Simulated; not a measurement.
Cu2WSe4 (I-42m) from a database structure, relaxed with r2SCAN+rVV10. It is tetragonal, I-42m (No. 121); a = 5.517 Å, c = 10.790 Å in the conventional setting, 23.46 Å³ an atom. Cu is surrounded by 4 Se at 2.41 Å and 2 W at 2.76 Å; W is surrounded by 4 Se at 2.36 Å and 4 Cu at 2.76 Å; Se is surrounded by 1 W at 2.36 Å and 2 Cu at 2.41 Å.

```cif
data_structure
_symmetry_space_group_name_H-M 'I-42m'
_symmetry_Int_Tables_number 121
_cell_length_a 5.5173
_cell_length_b 5.5173
_cell_length_c 10.7904
_cell_angle_alpha 90.000
_cell_angle_beta 90.000
_cell_angle_gamma 90.000
_cell_volume 328.47
loop_
_atom_site_label
_atom_site_type_symbol
_atom_site_symmetry_multiplicity
_atom_site_Wyckoff_symbol
_atom_site_fract_x
_atom_site_fract_y
_atom_site_fract_z
_atom_site_occupancy
Cu1 Cu 4 c 0.50000 0.00000 0.00000 1
W1 W 2 a 0.00000 0.00000 0.00000 1
Se1 Se 8 i 0.24332 0.75668 0.13058 1
```

4 runs of the program on this cell differ in the functional (and in the settings that go with it). Levels are in eV from each run's valence top; v1 is the last filled band, c1 the first empty one.

Run A, mean stress +1.3 GPa (compression positive):

| point | v4 | v3 | v2 | v1 | c1 | c2 |
| --- | --- | --- | --- | --- | --- | --- |
| Γ | -2.23 | -1.09 | -1.04 | -1.04 | 2.02 | 2.24 |
| X | -2.35 | -0.94 | -0.07 | 0.00 | 2.17 | 2.76 |
| P | -2.37 | -0.46 | -0.46 | -0.07 | 2.43 | 2.76 |
| N | -2.11 | -1.40 | -0.95 | -0.42 | 2.14 | 2.49 |

Run B, mean stress +3.2 GPa (compression positive):

| point | v4 | v3 | v2 | v1 | c1 | c2 |
| --- | --- | --- | --- | --- | --- | --- |
| Γ | -2.00 | -0.83 | -0.83 | -0.78 | 1.31 | 1.52 |
| X | -1.91 | -0.78 | -0.04 | 0.00 | 1.45 | 1.98 |
| P | -1.92 | -0.40 | -0.40 | -0.04 | 1.67 | 1.98 |
| N | -1.72 | -1.12 | -0.80 | -0.38 | 1.44 | 1.74 |

Run C, mean stress +1.0 GPa (compression positive):

| point | v4 | v3 | v2 | v1 | c1 | c2 |
| --- | --- | --- | --- | --- | --- | --- |
| Γ | -1.96 | -0.82 | -0.82 | -0.78 | 1.46 | 1.72 |
| X | -1.88 | -0.79 | -0.03 | 0.00 | 1.60 | 2.11 |
| P | -1.89 | -0.40 | -0.40 | -0.03 | 1.81 | 2.11 |
| N | -1.69 | -1.14 | -0.81 | -0.38 | 1.59 | 1.89 |

Run D, mean stress +1.2 GPa (compression positive):

| point | v4 | v3 | v2 | v1 | c1 | c2 |
| --- | --- | --- | --- | --- | --- | --- |
| Γ | -2.27 | -1.13 | -1.06 | -1.06 | 2.72 | 2.91 |
| X | -2.40 | -0.97 | -0.07 | 0.00 | 2.87 | 3.47 |
| P | -2.42 | -0.48 | -0.48 | -0.08 | 3.13 | 3.48 |
| N | -2.16 | -1.44 | -0.97 | -0.43 | 2.83 | 3.20 |

Q: Match the runs to PBE, r2SCAN, HSE06, PBE0.

A: A is HSE06, B is PBE, C is r2SCAN, D is PBE0. In order of the gap: PBE 1.24, r2SCAN 1.40, HSE06 1.96, PBE0 2.65 eV.

No spin polarisation and no zero-point or thermal motion.

No spin-orbit coupling is included; it can move band edges with weight on the heavy atoms by tenths of an eV.

The program warns that its thresholds are loose for a hybrid's stress.

The meshes of the hybrids are coarse, so their gaps aren't converged to the digits shown.

Cost: 6 timed runs behind this (inputs of 7 atoms) needed 26 s to 4.3 min of wall time each (median 1.8 min), on 4 threads of Arm Neoverse V1. For example: PBE band structure, 26 s; r2SCAN single point, 27 s; r2SCAN+rVV10 relaxation, 2.9 min; HSE06 single point, 4.3 min; PBE0 single point, 4.3 min. Launch command: `dft run input.yaml --threads 4 --pin off --max-ram 5529MiB --backend cpu --events-out ev --progress --plain --runs-dir out`. Each time covers all that its run computed. The hosts were shared, so the times are rough. The program was a development build.
